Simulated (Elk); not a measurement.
**Where the states of Bi lie**

Space group I4/mcm (No. 140). a = 8.899 Å, b = 8.899 Å, c = 4.131 Å, α = 90.00°, β = 90.00°, γ = 90.00°
| atom | site | symmetry | x | y | z |
| --- | --- | --- | --- | --- | --- |
| Bi | 8h | m.2m | 0.8543 | 0.3543 | 0.5000 |

The runs use the primitive cell with vectors (-4.450, 4.450, 2.066), (4.450, -4.450, 2.066), (4.450, 4.450, -2.066) Å, to which the k mesh refers.

The structure is tetragonal, space group I4/mcm (No. 140). Conventional cell: a = 8.899 Å, b = 8.899 Å, c = 4.131 Å, α = 90.00°, β = 90.00°, γ = 90.00°. Bi (site symmetry m2m) has 7 Bi at 3.31 to 3.67 Å as nearest neighbours.

Structure from Materials Project entry mp-568087 (possibly hypothetical), not relaxed further.

No spin–orbit coupling, which matters for the heavy atoms here.

The calculation used Elk 11.2.3 with local patches, DFT, PBE, all-electron APW+lo, Dirac cores, scalar-relativistic bands.

Numerical set-up: a Γ-centred 8×8×8 k mesh, Fermi–Dirac smearing of 0.0816 eV, R·Kmax = 8 on the mean sphere radius, lmax = 10, no spin polarisation; no run of a second program bears this one out, and levels, gaps and moments can depend on Elk's basis and start.

States per eV and cell, averaged over 0.6 eV, from -9.6 to 5.9 eV, with energies (bin centres) from the Fermi level; empty bins are left out. The partial columns, the largest 5 alone, are parts inside the muffin-tin spheres by angular momentum, or the part between the spheres (interstitial), summed over atoms of an element.

| E (eV) | total | interstitial | Bi p | Bi s | Bi d | Bi f |
| --- | --- | --- | --- | --- | --- | --- |
| -9.4 | 1.25 | 0.19 | 0.03 | 1.03 | 0.00 | 0.00 |
| -8.8 | 0.60 | 0.08 | 0.01 | 0.51 | 0.00 | 0.00 |
| -8.2 | 0.09 | 0.01 | 0.00 | 0.08 | 0.00 | 0.00 |
| -4.8 | 0.13 | 0.06 | 0.06 | 0.00 | 0.00 | 0.00 |
| -4.2 | 1.79 | 0.86 | 0.87 | 0.04 | 0.01 | 0.00 |
| -3.6 | 2.70 | 1.30 | 1.29 | 0.08 | 0.03 | 0.01 |
| -3.0 | 3.06 | 1.48 | 1.45 | 0.09 | 0.04 | 0.01 |
| -2.4 | 3.05 | 1.41 | 1.48 | 0.10 | 0.05 | 0.01 |
| -1.9 | 2.93 | 1.30 | 1.47 | 0.09 | 0.05 | 0.01 |
| -1.3 | 2.81 | 1.26 | 1.41 | 0.07 | 0.06 | 0.01 |
| -0.7 | 2.48 | 1.06 | 1.24 | 0.10 | 0.06 | 0.01 |
| -0.1 | 2.36 | 1.00 | 1.17 | 0.11 | 0.06 | 0.01 |
| 0.5 | 3.22 | 1.36 | 1.64 | 0.10 | 0.10 | 0.02 |
| 1.0 | 2.31 | 0.95 | 1.21 | 0.06 | 0.08 | 0.02 |
| 1.6 | 3.34 | 1.38 | 1.73 | 0.08 | 0.12 | 0.03 |
| 2.2 | 2.30 | 0.98 | 1.15 | 0.05 | 0.10 | 0.02 |
| 2.8 | 3.30 | 1.34 | 1.74 | 0.04 | 0.14 | 0.04 |
| 3.3 | 3.58 | 1.39 | 1.95 | 0.03 | 0.15 | 0.05 |
| 3.9 | 2.31 | 0.94 | 1.22 | 0.02 | 0.09 | 0.03 |
| 4.5 | 0.96 | 0.62 | 0.25 | 0.01 | 0.07 | 0.01 |
| 5.1 | 1.81 | 1.30 | 0.30 | 0.03 | 0.16 | 0.02 |
| 5.7 | 2.79 | 2.03 | 0.37 | 0.06 | 0.29 | 0.04 |

(1) Which of the resolved shells contributes most within 0.3 eV of the Fermi level?

## Answers

(1) Bi p, with 50 % of all states there; Bi s follows with 4 %.

Timing: the Elk run behind this (4 atoms in its input) took 7.6 min of wall time on one thread of Arm Neoverse V2. The command was `OMP_NUM_THREADS=1 elk`. The host was shared with other jobs.
